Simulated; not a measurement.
Crystal: TaV2.

```
CELL_PARAMETERS angstrom
0.00000 3.58000 3.58000
3.58000 0.00000 3.58000
3.58000 3.58000 0.00000
ATOMIC_POSITIONS crystal
Ta 0.75000 0.75000 0.75000
Ta 0.50000 0.50000 0.50000
V 0.12500 0.62500 0.12500
V 0.12500 0.12500 0.62500
V 0.62500 0.12500 0.12500
V 0.12500 0.12500 0.12500
```

* Program: an electronic-structure code
* Task: single point
* Functional: PBE
* Potentials or basis: built-in PAW
* Cutoff: 420 eV (not typed: the program's choice for these potentials)
* k mesh: 7 × 7 × 7
* Occupations: fermi-dirac, width 0.05 eV
* Spin: collinear spin, ferromagnetic start
* Starting moments: [0.0, 0.0, 2.0, 2.0, 2.0, 2.0] μB

On this cell: pressure -2.1 GPa; largest force zero by symmetry; net moment 0.00 μB per cell; band gap on the k mesh none (metal or under the smearing width).

The same run follows on a disturbed copy (atoms moved at random, drawn with an rms of 0.05 Å):

```
Ta V
1.0
     0.00000    3.58000    3.58000
     3.58000    0.00000    3.58000
     3.58000    3.58000    0.00000
Ta V
2 4
Direct
  0.75620 0.75138 0.74527
  0.49773 0.50684 0.50476
  0.12684 0.63102 0.13254
  0.11685 0.12592 0.62143
  0.61198 0.13203 0.12976
  0.12625 0.12510 0.12318
```

**Question.** What changes?

**Answer.** The energy (extrapolated to zero smearing) moves by +8.7 meV/atom; pressure -1.9 GPa; largest force 0.607 eV/Å; net moment 0.00 μB per cell; band gap on the k mesh none (metal or under the smearing width).

Forces in eV/Å, atoms in the order of the input:
```
Ta   0.402 -0.044 -0.266
Ta  -0.360 -0.073 -0.082
V   -0.234 -0.338 -0.137
V    0.410  0.329  0.100
V   -0.352  0.253  0.424
V    0.135 -0.127 -0.039
```

Stress tensor (GPa, compression positive):
```
-1.80 -0.05 -0.04
-0.05 -2.02  0.06
-0.04  0.06 -1.79
```

Caveats: the starting moments weren't kept.

Of two timed runs behind this (PBE single point; inputs of 6 atoms), the shorter needed 3.8 s of wall time and the longer 42 s, on 2 threads of AMD EPYC 9B45 (Zen 5). Launch command: `dft run input.yaml --threads 2 --pin off --max-ram 5120MiB --backend cpu --events-out ev --progress --plain --runs-dir out`. The hosts were shared, and the program was a development build.
